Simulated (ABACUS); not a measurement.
# MnCl2 (Scacchite) under changes of volume

One of the cells (22.383 Å³/atom); the others are scaled copies at fixed shape and fractional positions:

```
Mn Cl
1.0
     1.83063    1.05692    5.78425
    -1.83063    1.05692    5.78425
     0.00000   -2.11383    5.78425
Mn Cl
1 2
Direct
  0.00000 0.00000 0.00000
  0.75000 0.75000 0.75000
  0.25000 0.25000 0.25000
```

| Item | Value |
| --- | --- |
| Program | ABACUS 3.10.1 |
| Functional | PBE |
| Potentials or basis | PseudoDojo NC SR 0.4.1 PBE standard |
| Cutoff | 1320 eV |
| Density cutoff | 5279 eV |
| Basis | plane waves |
| k mesh | 9 × 9 × 9 |
| Occupations | fermi-dirac, width 0.05 eV |
| Spin | collinear spin, ferromagnetic start |
| Starting moments | [4.0, 0.0, 0.0] μB |

```csv
volume (Å³/atom),energy over the lowest point (meV/atom),pressure (GPa),gap on the mesh (eV),largest force (eV/Å)
21.469,8.77,2.7,1.62,0.178
21.926,?,?,?,?
22.383,0.00,0.4,1.81,0.416
22.840,0.25,-0.6,1.89,0.520
23.297,3.16,-1.5,1.97,0.617
```

Task: What does the run at 21.926 Å³/atom give?

Result: Energy over the lowest point 2.73 meV/atom; pressure 1.5 GPa; gap on the mesh 1.72 eV; largest force 0.299 eV/Å.

Worked out: A Birch-Murnaghan fit of order 2 (a polynomial in V^(-2/3)) to the other rows has its minimum at 22.57 Å³/atom with B0 = V·E''(V) = 49 GPa at fixed shape and positions, which overstates the stiffness. It gives 2.74 meV/atom at 21.926 Å³/atom, against the run's 2.73, and -dE/dV = 1.5 GPa, against 1.5. A straight line through the other rows of the gap, of slope 4.29 eV per unit of ln V, gives 1.71 eV, against the run's 1.72.

Energies are extrapolated to zero smearing.

Caveats: an odd mesh through Γ misses points on the zone boundary, where band edges often lie; the cell's inner coordinates are idealised or old, which leaves forces on the atoms; a cell with one magnetic atom can't hold antiferromagnetic order, which such compounds often take.

Time and hardware: 5 timed runs behind this (PBE equation of state; inputs of 3 atoms) took 3.9 to 5.3 min of wall time each (median 5.2 min), on 4 MPI ranks of Intel Xeon Platinum 8488C (Sapphire Rapids). Launch command: `OMP_NUM_THREADS=1 mpirun -np 4 abacus > log`. The hosts were shared, so the times are rough.
